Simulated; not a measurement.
# How far is PAW off for NbAs₂?

```yaml
crystal:
  lattice:
    - [4.68400, -1.69800, 0.00000]
    - [4.68400, 1.69800, 0.00000]
    - [-3.83093, 0.00000, 6.79326]
  atoms:
    - { symbol: Nb, position: [0.15740, 0.15740, 0.19650] }
    - { symbol: Nb, position: [0.84260, 0.84260, 0.80350] }
    - { symbol: As, position: [0.40590, 0.40590, 0.10840] }
    - { symbol: As, position: [0.59410, 0.59410, 0.89160] }
    - { symbol: As, position: [0.86000, 0.86000, 0.47200] }
    - { symbol: As, position: [0.14000, 0.14000, 0.52800] }
```

Atom numbers follow the list: Nb1, Nb2, As3, As4, As5, As6.

Structure: COD 2004123, as refined from experiment and not relaxed.

Methods: DFT, PBE, PAW with the program's default frozen-core files, scalar-relativistic; DFT, PBE, all-electron PAW with datasets made for the crystal, scalar-relativistic; DFT, PBE, all-electron LAPW, scalar-relativistic.

For PAW: a Γ-centred 9×9×4 k mesh, Fermi–Dirac smearing of 0.05 eV, cutoff 420 eV, no spin polarisation. The crystal-made all-electron datasets (AE datasets) take a cutoff of 240 eV at this cell. LAPW targets a basis error of 1 meV/atom. The runs share mesh, smearing and spin set-up. Plane-wave (PAW) pressures include the program's estimate of the Pulay term.

Stress and pressure are positive in compression.

Levels count from the Fermi level.

```
                       quantity     PAW  AE datasets    LAPW
                 pressure (GPa)    2.69         2.69    2.69
                stress xx (GPa)    3.22         3.22    3.22
                stress yy (GPa)    2.02         2.02    2.02
                stress zz (GPa)    2.84         2.83    2.83
                stress xz (GPa)   -0.10        -0.10   -0.10
         force on Nb1, z (eV/Å)  -0.095       -0.094  -0.094
         force on As3, x (eV/Å)  -0.032       -0.032  -0.032
         force on As5, x (eV/Å)  -0.123       -0.123  -0.123
 highest filled level at C (eV)  -1.084       -1.084  -1.084
   lowest empty level at C (eV)   0.816        0.816   0.816
highest filled level at C2 (eV)  -1.084       -1.084  -1.084
  lowest empty level at C2 (eV)   0.816        0.816   0.816
highest filled level at M2 (eV)  -0.702       -0.702  -0.702
  lowest empty level at M2 (eV)   0.077        0.078   0.077
```

Time and hardware: 3 timed runs behind this (inputs of 6 atoms) needed 40 s to 3.4 min of wall time each, on 2 threads (processor not recorded). The program was a development build.
